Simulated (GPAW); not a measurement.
# Sn (Fd-3m) in GPAW: further runs

The runs below take Sn through relaxation of cell and atoms, with PBEsol.

Program: GPAW 26.7.0. These are calculated values, not measurements. Logs are shortened: lines on timing, memory, paths and dates and some standing lists are left out, and cuts for length are marked. The log counts tension as positive stress, the text compression.

## Step 1: The crystal as given

It takes space group Fd-3m (No. 227, cubic). Conventional cell: a = 6.467 Å, b = 6.467 Å, c = 6.467 Å, α = 90.00°, β = 90.00°, γ = 90.00°. Sn (site symmetry -43m) has 4 Sn at 2.80 Å as nearest neighbours.

This isn't the form of Sn at room conditions, which is tetragonal (white tin).

## Step 2: Relaxation of cell and atoms, PBEsol, target pressure 2 GPa, at which the enthalpy is minimised

run.py

```python
from ase import Atoms
from ase.filters import FrechetCellFilter
from ase.io import write
from ase.optimize import BFGS
from ase.units import GPa
from gpaw import GPAW, PW, setup_paths

setup_paths.insert(0, '.')

atoms = Atoms(['Sn', 'Sn'],
              cell=[[0.0, 3.2333428, 3.2333428],
                    [3.2333428, 0.0, 3.2333428],
                    [3.2333428, 3.2333428, 0.0]],
              scaled_positions=[[0.75, 0.75, 0.75],
                                [0.5, 0.5, 0.5]],
              pbc=True)

calc = GPAW(mode=PW(600),
            xc='PBEsol',
            kpts={'size': (7, 7, 7), 'gamma': True},
            occupations={'name': 'fermi-dirac', 'width': 0.05},
            nbands=24,
            convergence={'density': 1e-05, 'forces': 0.0001},
            maxiter=150,
            txt='gpaw.txt')
atoms.calc = calc
opt = BFGS(FrechetCellFilter(atoms, scalar_pressure=2 * GPa), trajectory='relax.traj', logfile='-')
done = opt.run(fmax=0.02, steps=60)
calc.write('gs.gpw')
write('result.traj', atoms)
print('Converged:', done)
print('Cell:', atoms.cell.cellpar().round(4))
print('Volume:', round(atoms.get_volume(), 4))
print(atoms.get_scaled_positions().round(5))
```

Potentials or basis: PAW data sets generated in the run's folder for this functional, pw.

Launch:

```sh
> gpaw-setup -f PBEsol Sn
> OMP_NUM_THREADS=1 python run.py
```

gpaw.txt:

```text
__  _  _
 | _ |_)|_||  |
 |__||  | ||/\| - 26.7.0

Input parameters:
  mode=PW(ecut=600.0),
  convergence={'density': 1e-05, 'forces': 0.0001},
  kpts=MonkhorstPack(size=(7, 7, 7), gamma=True),
  maxiter=150,
  nbands=24,
  occupations=Occupations(name='fermi-dirac', width=0.05),
  xc=XC(name='PBEsol')

Diagonalizing LCAO Hamiltonian
Converting LCAO to pw mode

            Sn

       Sn

Atoms  # Å, Bohr magnetons
|   | symbol |        x |        y |        z |    initial magnetic moments |
|---|--------|----------|----------|----------|-----------------------------|
| 0 |     Sn | 4.850014 | 4.850014 | 4.850014 | ( 0.0000,  0.0000,  0.0000) |
| 1 |     Sn | 3.233343 | 3.233343 | 3.233343 | ( 0.0000,  0.0000,  0.0000) |

Unit cell  # Å
| periodic |        x |        y |        z |  lengths |    angles |
|----------|----------|----------|----------|----------|-----------|
|      yes | 0.000000 | 3.233343 | 3.233343 | 4.572637 | 60.000000 |
|      yes | 3.233343 | 0.000000 | 3.233343 | 4.572637 | 60.000000 |
|      yes | 3.233343 | 3.233343 | 0.000000 | 4.572637 | 60.000000 |

Number of symmetries: 24
Symmetry operations  # r_c * U_cc + t_c -> r_c
|    | kind |            matrix            |
|----|------|------------------------------|
|  0 |  E   |  1, 0, 0,  0, 1, 0,  0, 0, 1 |
|  1 |  σ   |  1, 0, 0,  0, 0, 1,  0, 1, 0 |
|  2 |  σ   |  1, 0,-1,  0, 1,-1,  0, 0,-1 |
|  3 |  C3  |  1, 0,-1,  0, 0,-1,  0, 1,-1 |
|  4 |  C3  |  1,-1, 0,  0,-1, 1,  0,-1, 0 |
|  5 |  σ   |  1,-1, 0,  0,-1, 0,  0,-1, 1 |
|  6 |  σ   |  0, 1, 0,  1, 0, 0,  0, 0, 1 |
|  7 |  C3  |  0, 1, 0,  0, 0, 1,  1, 0, 0 |
|  8 |  C2  |  0, 1,-1,  1, 0,-1,  0, 0,-1 |
|  9 |  S4  |  0, 1,-1,  0, 0,-1,  1, 0,-1 |
| 10 |  C3  |  0, 0, 1,  1, 0, 0,  0, 1, 0 |
| 11 |  σ   |  0, 0, 1,  0, 1, 0,  1, 0, 0 |
| 12 |  S4  |  0, 0,-1,  1, 0,-1,  0, 1,-1 |
| 13 |  C3  |  0, 0,-1,  0, 1,-1,  1, 0,-1 |
[... 179 lines left out ...]
Stress tensor  # eV/Ang^3
|         x |         y |         z |
|-----------|-----------|-----------|
| -0.007925 |  0.000000 |  0.000000 |
|  0.000000 | -0.007925 |  0.000000 |
|  0.000000 |  0.000000 | -0.007925 |

Forces  # eV/Ang
|       x |        y |        z |
|---------|----------|----------|
| 0.00000 | -0.00000 | -0.00000 |  # Sn   0
| 0.00000 | -0.00000 |  0.00000 |  # Sn   1

Interpolating wave functions to new cell

            Sn

       Sn

Atoms  # Å, Bohr magnetons
|   | symbol |        x |        y |        z |    initial magnetic moments |
|---|--------|----------|----------|----------|-----------------------------|
| 0 |     Sn | 4.844680 | 4.844680 | 4.844680 | ( 0.0000,  0.0000,  0.0000) |
| 1 |     Sn | 3.229787 | 3.229787 | 3.229787 | ( 0.0000,  0.0000,  0.0000) |

Unit cell  # Å
| periodic |        x |         y |         z |  lengths |    angles |
|----------|----------|-----------|-----------|----------|-----------|
|      yes | 0.000000 |  3.229787 |  3.229787 | 4.567608 | 60.000000 |
|      yes | 3.229787 | -0.000000 |  3.229787 | 4.567608 | 60.000000 |
|      yes | 3.229787 |  3.229787 | -0.000000 | 4.567608 | 60.000000 |

Number of symmetries: 24
Symmetry operations  # r_c * U_cc + t_c -> r_c
|    | kind |            matrix            |
|----|------|------------------------------|
|  0 |  E   |  1, 0, 0,  0, 1, 0,  0, 0, 1 |
|  1 |  σ   |  1, 0, 0,  0, 0, 1,  0, 1, 0 |
|  2 |  σ   |  1, 0,-1,  0, 1,-1,  0, 0,-1 |
|  3 |  C3  |  1, 0,-1,  0, 0,-1,  0, 1,-1 |
|  4 |  C3  |  1,-1, 0,  0,-1, 1,  0,-1, 0 |
|  5 |  σ   |  1,-1, 0,  0,-1, 0,  0,-1, 1 |
|  6 |  σ   |  0, 1, 0,  1, 0, 0,  0, 0, 1 |
|  7 |  C3  |  0, 1, 0,  0, 0, 1,  1, 0, 0 |
|  8 |  C2  |  0, 1,-1,  1, 0,-1,  0, 0,-1 |
|  9 |  S4  |  0, 1,-1,  0, 0,-1,  1, 0,-1 |
| 10 |  C3  |  0, 0, 1,  1, 0, 0,  0, 1, 0 |
| 11 |  σ   |  0, 0, 1,  0, 1, 0,  1, 0, 0 |
| 12 |  S4  |  0, 0,-1,  1, 0,-1,  0, 1,-1 |
| 13 |  C3  |  0, 0,-1,  0, 1,-1,  1, 0,-1 |
[... 177 lines left out ...]
Stress tensor  # eV/Ang^3
|         x |         y |         z |
|-----------|-----------|-----------|
| -0.008928 |  0.000000 |  0.000000 |
|  0.000000 | -0.008928 |  0.000000 |
|  0.000000 |  0.000000 | -0.008928 |

Forces  # eV/Ang
|       x |        y |       z |
|---------|----------|---------|
| 0.00000 | -0.00000 | 0.00000 |  # Sn   0
| 0.00000 |  0.00000 | 0.00000 |  # Sn   1

Interpolating wave functions to new cell

            Sn

       Sn

Atoms  # Å, Bohr magnetons
|   | symbol |        x |        y |        z |    initial magnetic moments |
|---|--------|----------|----------|----------|-----------------------------|
| 0 |     Sn | 4.826095 | 4.826095 | 4.826095 | ( 0.0000,  0.0000,  0.0000) |
| 1 |     Sn | 3.217397 | 3.217397 | 3.217397 | ( 0.0000,  0.0000,  0.0000) |

Unit cell  # Å
| periodic |         x |         y |         z |  lengths |    angles |
|----------|-----------|-----------|-----------|----------|-----------|
|      yes | -0.000000 |  3.217397 |  3.217397 | 4.550086 | 60.000000 |
|      yes |  3.217397 | -0.000000 |  3.217397 | 4.550086 | 60.000000 |
|      yes |  3.217397 |  3.217397 | -0.000000 | 4.550086 | 60.000000 |

Number of symmetries: 24
Symmetry operations  # r_c * U_cc + t_c -> r_c
|    | kind |            matrix            |
|----|------|------------------------------|
|  0 |  E   |  1, 0, 0,  0, 1, 0,  0, 0, 1 |
|  1 |  σ   |  1, 0, 0,  0, 0, 1,  0, 1, 0 |
|  2 |  σ   |  1, 0,-1,  0, 1,-1,  0, 0,-1 |
|  3 |  C3  |  1, 0,-1,  0, 0,-1,  0, 1,-1 |
|  4 |  C3  |  1,-1, 0,  0,-1, 1,  0,-1, 0 |
|  5 |  σ   |  1,-1, 0,  0,-1, 0,  0,-1, 1 |
|  6 |  σ   |  0, 1, 0,  1, 0, 0,  0, 0, 1 |
|  7 |  C3  |  0, 1, 0,  0, 0, 1,  1, 0, 0 |
|  8 |  C2  |  0, 1,-1,  1, 0,-1,  0, 0,-1 |
|  9 |  S4  |  0, 1,-1,  0, 0,-1,  1, 0,-1 |
| 10 |  C3  |  0, 0, 1,  1, 0, 0,  0, 1, 0 |
| 11 |  σ   |  0, 0, 1,  0, 1, 0,  1, 0, 0 |
| 12 |  S4  |  0, 0,-1,  1, 0,-1,  0, 1,-1 |
| 13 |  C3  |  0, 0,-1,  0, 1,-1,  1, 0,-1 |
[... 178 lines left out ...]
Stress tensor  # eV/Ang^3
|         x |         y |         z |
|-----------|-----------|-----------|
| -0.012553 |  0.000000 |  0.000000 |
|  0.000000 | -0.012553 |  0.000000 |
|  0.000000 |  0.000000 | -0.012553 |

Forces  # eV/Ang
|       x |        y |        z |
|---------|----------|----------|
| 0.00000 |  0.00000 | -0.00000 |  # Sn   0
| 0.00000 | -0.00000 | -0.00000 |  # Sn   1

# Writing to gs.gpw (mode='')
```

stdout:

```text
Step          Energy          fmax
BFGS:    0       -8.026340        0.154068
BFGS:    1       -8.027221        0.119774
BFGS:    2       -8.028492        0.002333
Converged: True
Cell: [ 4.5501  4.5501  4.5501 60.     60.     60.    ]
Volume: 66.6107
[[0.75 0.75 0.75]
 [0.5  0.5  0.5 ]]
```

It took 66 s on 1 thread of Arm Neoverse V1, shared host; peak memory 0.2 GiB.

What came out:

| Property | Result |
| --- | --- |
| Free energy | -8.8600 eV |
| Relaxed volume | 33.31 Å³/atom |
| Relaxed cell | a = 4.550 Å, b = 4.550 Å, c = 4.550 Å, α = 60.00°, β = 60.00°, γ = 60.00° |
| Space group after relaxing (to 0.05 Å) | Fd-3m (No. 227) |
| Energy change on relaxing (the enthalpy is what falls) | +5.1 meV/atom |
| Ionic steps | 3 |
| Pressure after relaxing | 2.0 GPa |
| Band gap on the k mesh | none (metal or under the smearing width) |

The path:
```csv
step,energy change (eV),largest force (eV/Å),pressure (GPa),volume (Å³)
1,0.0000,0.0000,1.27,67.61
2,0.0019,0.0000,1.43,67.38
3,0.0102,0.0000,2.01,66.61
```

Final structure:
```yaml
crystal:
  lattice:
    - [0.00000, 3.21740, 3.21740]
    - [3.21740, 0.00000, 3.21740]
    - [3.21740, 3.21740, 0.00000]
  atoms:
    - { symbol: Sn, position: [0.75000, 0.75000, 0.75000] }
    - { symbol: Sn, position: [0.50000, 0.50000, 0.50000] }
```

Levels at points of the mesh, in eV from the Fermi level:
```csv
k point,band 11,band 12,band 13,band 14,band 15,band 16,band 17,band 18
"(0.00, 0.00, 0.00)",-10.75,-0.46,0.11,0.11,0.11,2.18,2.18,2.18
```

Caveat: the real-space grid changes only in steps as the cell moves.

## Step 3: Relaxation of cell and atoms, PBEsol, target pressure 5 GPa, at which the enthalpy is minimised

run.py: that of step 2 with these lines changed.

```diff
@@ -26,3 +26,3 @@
 atoms.calc = calc
-opt = BFGS(FrechetCellFilter(atoms, scalar_pressure=2 * GPa), trajectory='relax.traj', logfile='-')
+opt = BFGS(FrechetCellFilter(atoms, scalar_pressure=5 * GPa), trajectory='relax.traj', logfile='-')
 done = opt.run(fmax=0.02, steps=60)
```

Potentials or basis: PAW data sets generated in the run's folder for this functional, pw.

Launch:

```sh
> gpaw-setup -f PBEsol Sn
> OMP_NUM_THREADS=1 python run.py
```

Run time: 88 s. Hardware: 1 thread of Arm Neoverse V1, shared host; peak memory 0.22 GiB.

It converged, with:

```
Free energy                                            : -8.7885 eV
Relaxed volume                                         : 31.64 Å³/atom
Relaxed cell                                           : a = 4.473 Å, b = 4.473 Å, c = 4.473 Å, α = 60.00°, β = 60.00°, γ = 60.00°
Space group after relaxing (to 0.05 Å)                 : Fd-3m (No. 227)
Energy change on relaxing (the enthalpy is what falls) : +40.8 meV/atom
Ionic steps                                            : 4
Pressure after relaxing                                : 5.0 GPa
Band gap on the k mesh                                 : none (metal or under the smearing width)
```

The path:
| step | energy change (eV) | largest force (eV/Å) | pressure (GPa) | volume (Å³) |
| --- | --- | --- | --- | --- |
| 1 | 0.0000 | 0.0000 | 1.27 | 67.61 |
| 2 | 0.0120 | 0.0000 | 2.12 | 66.48 |
| 3 | 0.0904 | 0.0000 | 5.27 | 63.02 |
| 4 | 0.0816 | 0.0000 | 4.99 | 63.29 |

Final structure:
```yaml
crystal:
  lattice:
    - [0.00000, 3.16301, 3.16301]
    - [3.16301, 0.00000, 3.16301]
    - [3.16301, 3.16301, 0.00000]
  atoms:
    - { symbol: Sn, position: [0.75000, 0.75000, 0.75000] }
    - { symbol: Sn, position: [0.50000, 0.50000, 0.50000] }
```

Levels at points of the mesh, in eV from the Fermi level:
| k point | band 11 | band 12 | band 13 | band 14 | band 15 | band 16 | band 17 | band 18 |
| --- | --- | --- | --- | --- | --- | --- | --- | --- |
| (0.00, 0.00, 0.00) | -11.20 | -0.18 | 0.03 | 0.03 | 0.03 | 2.10 | 2.10 | 2.10 |

Caveat: the real-space grid changes only in steps as the cell moves.

## Step 4: Relaxation of cell and atoms, PBEsol, target pressure 10 GPa, at which the enthalpy is minimised

run.py: that of step 3 with these lines changed.

```diff
@@ -26,3 +26,3 @@
 atoms.calc = calc
-opt = BFGS(FrechetCellFilter(atoms, scalar_pressure=5 * GPa), trajectory='relax.traj', logfile='-')
+opt = BFGS(FrechetCellFilter(atoms, scalar_pressure=10 * GPa), trajectory='relax.traj', logfile='-')
 done = opt.run(fmax=0.02, steps=60)
```

Launch:

```sh
> gpaw-setup -f PBEsol Sn
> OMP_NUM_THREADS=1 python run.py
```

It took 91 s on 1 thread of Arm Neoverse V1, shared host; peak memory 0.23 GiB.

It converged, with:

```
Free energy                                            : -8.5984 eV
Relaxed volume                                         : 29.57 Å³/atom
Relaxed cell                                           : a = 4.373 Å, b = 4.373 Å, c = 4.373 Å, α = 60.00°, β = 60.00°, γ = 60.00°
Space group after relaxing (to 0.05 Å)                 : Fd-3m (No. 227)
Energy change on relaxing (the enthalpy is what falls) : +135.7 meV/atom
Ionic steps                                            : 5
Pressure after relaxing                                : 10.0 GPa
Band gap on the k mesh                                 : 0.22 eV, indirect (least direct gap 0.28 eV)
```

The path:
```
step  energy change (eV)  largest force (eV/Å)  pressure (GPa)  volume (Å³)
   1              0.0000                0.0000            1.27        67.61
   2              0.0374                0.0000            3.36        64.99
   3              0.3224                0.0000           11.17        58.38
   4              0.2660                0.0000            9.87        59.24
   5              0.2715                0.0000           10.00        59.15
```

Final structure:
```
Sn
1.0
     0.00000    3.09247    3.09247
     3.09247    0.00000    3.09247
     3.09247    3.09247    0.00000
Sn
2
Direct
  0.75000 0.75000 0.75000
  0.50000 0.50000 0.50000
```

Levels at points of the mesh, in eV from the valence-band top:
```
           k point  band 11  band 12  band 13  band 14  band 15  band 16  band 17  band 18
(0.00, 0.00, 0.00)   -11.76     0.00     0.00     0.00     0.28     2.06     2.06     2.06
```

Caveat: the real-space grid changes only in steps as the cell moves; spin-orbit coupling is left out, which moves the levels of the heavy elements; an odd mesh through Γ misses points on the zone boundary, where band edges often lie.

## Step 5: Summary

| cell | target pressure | gap on the mesh (eV) | pressure (GPa) |
| --- | --- | --- | --- |
| relaxed to 2 GPa | 2 GPa | none | 2.0 |
| relaxed to 5 GPa | 5 GPa | none | 5.0 |
| relaxed to 10 GPa | 10 GPa | 0.22 | 10.0 |

Alike in all rows: task relaxation of cell and atoms; level PBEsol; potentials or basis PAW data sets generated in the run's folder for this functional, pw; no spin polarisation; k mesh 7 × 7 × 7; cutoff (eV) 600; smearing fermi-dirac 0.05 eV.

Caveats: the real-space grid changes only in steps as the cell moves; spin-orbit coupling is left out, which moves the levels of the heavy elements (some runs); an odd mesh through Γ misses points on the zone boundary, where band edges often lie (some runs).

Total energies depend on the potentials used, so only differences within one code and one set of settings carry meaning.
